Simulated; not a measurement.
Relaxed sheet of GaSe:

```xyz
4
Lattice="3.7701 0.0000 0.0000 -1.8851 3.2650 0.0000 0.0000 0.0000 35.5910" Properties=species:S:1:pos:R:3 pbc="T T F"
Se    0.0000    2.1767   15.3916
Ga    1.8851    1.0883   16.5733
Ga    1.8851    1.0883   19.0187
Se    0.0000    2.1767   20.2004
```

All numbers below come from an electronic-structure code, DFT PBE+D3(BJ), scalar-relativistic, plane waves, PAW. Settings: cutoff 420 eV, Γ-centred mesh 12×12×1 on the computed 4-atom cell, Gaussian smearing of 0.02 eV; no spin polarisation. No periodic images along c.

Atoms relax at each strain; stress is positive in compression. Unstrained: gap 2.05 eV, thickness 4.809 Å.

**Question.** How does it respond to strain along x (y held) of -2, +2, +5 %?

**Answer.**
```tsv
strain (%)	ΔE (meV/cell)	σxx (N/m)	σyy (N/m)	gap	thickness (Å)
-2	11.9	1.58	0.35	2.27 eV	4.841
+2	10.8	-1.38	-0.33	1.82 eV	4.776
+5	63.5	-3.12	-0.79	1.48 eV	4.726
```

Run times: 5 of the runs behind this (inputs of 4 atoms) needed 2 to 6 min of wall time each (median 4.5 min), on 1 to 2 threads of Arm Neoverse V2 or Intel Xeon at 2.5 GHz (Skylake/Cascade Lake). The hosts were shared with other jobs. The program was a development build.
